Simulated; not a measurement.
NaBi

The computed numbers are results of PBE, scalar-relativistic (no spin polarisation) in a plane-wave PAW code at 420 eV, 10×10×8 k-mesh, Gaussian smearing of 0.05 eV. The datasets are the program's generated set soft_2.

```yaml
crystal:
  lattice:
    - [3.45502, 0.00000, 0.00000]
    - [0.00000, 3.45502, 0.00000]
    - [0.00000, 0.00000, 4.87648]
  atoms:
    - { symbol: Bi, position: [0.00000, 0.00000, 0.00000] }
    - { symbol: Na, position: [0.50000, 0.50000, 0.50000] }
```

The chain of runs began from a structure of the Materials Project database, expanded in volume; all values here are this work's own. Such entries can be computed or ordered models and not known phases.

The run above is the reference. The same cell was run again with other input settings; several of them aren't fit for production, so the rows show the settings' effect and aren't properties of the material.

```tsv
keys changed	outcome	ΔE (meV/atom)	P (GPa)	gap on the mesh (eV)	cell moment (μB)	largest force component (eV/Å)	SCF iterations	rough core-seconds	new warnings
none (reference)	converged	0.0	0.0	metal	–	0.000	–	–	–
kpoints.mp_grid.shift: [0.5, 0.5, 0.5]; kpoints.mp_grid.grid: [10, 10, 8] → [12, 12, 10]	converged	-4.0	0.0	metal	–	0.000	8	8	–
basis.ecutwfc: 420 → "500 eV"	converged	-0.8	0.0	metal	–	0.000	8	13	–
kpoints.mp_grid.grid: [10, 10, 8] → [15, 15, 12]	converged	0.4	-0.1	metal	–	0.000	8	27	–
hamiltonian.dispersion: "d3bjatm"; scf.n_extra_bands: 2	converged	–	-1.7	metal	–	0.000	8	10	–
crystal.symmetry: {"detect": false}; kpoints.mp_grid.grid: [10, 10, 8] → [15, 15, 12]; hamiltonian.pseudopotentials: {"kind": "nc"}	converged	–	0.2	metal	–	0.000	9	210	cutoff below recommended
basis.ecutrho_ratio: 4 → 9; basis.xc_grid: 1	converged	0.0	0.0	metal	–	0.000	8	8	–
scf.mixing.algorithm: "msr1"; scf.mixing.beta: 0.3	converged	0.0	0.0	metal	–	0.000	8	7	–
```

ΔE is the energy with the smearing extrapolated to zero. It is left out where the change alters the Hamiltonian or the spin treatment. The varied runs start from atomic densities (corrected by the program's trained start where that serves), with the default search for lower states unless a row changes it.

What happens with these changes: hamiltonian.dispersion: "d4"?

outcome converged, P (GPa) -1.1, gap on the mesh (eV) metal, largest force component (eV/Å) 0.000, SCF iterations 8, rough core-seconds 7.

What happens with these changes: kpoints.mp_grid.shift: [0.5, 0.5, 0.5]; scf.eigensolver.kind: "davidson"; basis.precision: "f64"?

outcome converged, ΔE (meV/atom) -4.9, P (GPa) -0.2, gap on the mesh (eV) metal, largest force component (eV/Å) 0.000, SCF iterations 6, rough core-seconds 5.

Other pseudopotential files need their own cutoff; where it is too low, pressure and moments show the cutoff and not the files.

The pair part of a dispersion correction pulls inward (a three-body part mostly pushes out), and in metals and ionic crystals with large ions it often overbinds.

Of the reference: No spin–orbit coupling, a notable omission for heavy elements.

Hardware used for the timed runs behind this: 4 threads of Intel Xeon Platinum 8259CL (Skylake/Cascade Lake). The hosts were shared, and the program was a development build.
